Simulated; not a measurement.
# ZrS3: do energies and stresses tell the same story?

Method: DFT r2SCAN, scalar-relativistic, plane waves, PAW.

Settings: cutoff 500 eV, Γ-centred mesh 6×8×4 on the computed 8-atom cell, Gaussian smearing of 0.02 eV; no spin polarisation.

Relaxed cell: P2_1/m, a = 5.185 Å, b = 3.650 Å, c = 9.247 Å, α = 90.00°, β = 97.44°, γ = 90.00°, 8 atoms in the primitive cell. Whether it is the stable form of this composition wasn't checked.

Energies at zero smearing and pressures from the stress tensor, at volumes with shape and atoms relaxed:
```tsv
V (Å³/atom)	E − E(first) (meV/atom)	P (GPa)
20.389	0.00	2.26
21.039	-6.28	0.91
21.690	-7.97	0.00
22.341	-6.83	-0.50
22.992	-4.39	-0.66
```

Q: Check P = −dE/dV between neighbouring volumes, and get the bulk modulus from the pressures alone.

A: With 1 eV/Å³ = 160.2 GPa:
```csv
middle V (Å³/atom),−ΔE/ΔV (GPa),mean P (GPa)
20.714,1.545,1.585
21.365,0.417,0.452
22.016,-0.280,-0.252
22.666,-0.601,-0.583
```

The two differ by 0.04 GPa at most. The mean of two end pressures misses the average over a step by about ΔV² P″/12, up to 0.04 GPa here; with that taken off 0.01 GPa remains. Around V = 21.690 Å³/atom, the two neighbours give B = −V ΔP/ΔV = 21.690 × 1.41 / 1.301 = 23.5 GPa, against B0 = 22.4 GPa from the Birch–Murnaghan fit of the energies, which describes these points poorly (B0' = 18.6).

The cell holds layers, and where no dispersion correction was added their binding is poorly described.

Wall time of the runs with 8 atoms in the input, where recorded: r2SCAN fixed-volume relaxation (3 runs), 2.2 to 2.4 min each; r2SCAN cell relaxation, 2.5 min; r2SCAN single point, 2.6 min. They ran on 2 threads of Arm Neoverse V2. The times give a sense of scale, and aren't a controlled comparison. The hosts were shared, and the program was a development build.
